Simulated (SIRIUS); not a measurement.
# ScS under changes of volume

One of the cells (17.578 Å³/atom); the others are scaled copies at fixed shape and fractional positions:

```
CELL_PARAMETERS angstrom
0.00000 2.60011 2.60011
2.60011 0.00000 2.60011
2.60011 2.60011 0.00000
ATOMIC_POSITIONS crystal
Sc 0.50000 0.50000 0.50000
S 0.00000 0.00000 0.00000
```

```yaml
Program: SIRIUS 7.10.0
Functional: PBE
Potentials_or_basis: PseudoDojo 0.4.1 PBE standard (scalar relativistic)
Cutoff: 1078 eV
Density_cutoff: 4311 eV
k_mesh: 9 × 9 × 9
Occupations: fermi-dirac, width 0.05 eV
Spin: no spin polarisation
```

```tsv
volume (Å³/atom)	energy over the lowest point (meV/atom)	pressure (GPa)
16.199	48.16	11.0
16.544	?	?
16.889	13.31	5.4
17.578	0.00	0.9
17.923	0.14	-1.0
18.267	4.22	-2.7
```

What does the run at 16.544 Å³/atom give?

Energy over the lowest point 27.76 meV/atom; pressure 8.1 GPa.

Worked out: A Birch-Murnaghan fit of order 3 (a polynomial in V^(-2/3)) to the other rows has its minimum at 17.74 Å³/atom with B0 = V·E''(V) = 100 GPa and B' = 4.2. It gives 27.76 meV/atom at 16.544 Å³/atom, against the run's 27.76, and -dE/dV = 8.0 GPa, against 8.1.

Energies are extrapolated to zero smearing.

Cost: 6 timed runs behind this (PBE single point; inputs of 2 atoms) took 59 to 66 s of wall time each (median 62 s), on one thread of Arm Neoverse V1. The hosts were shared with other jobs.
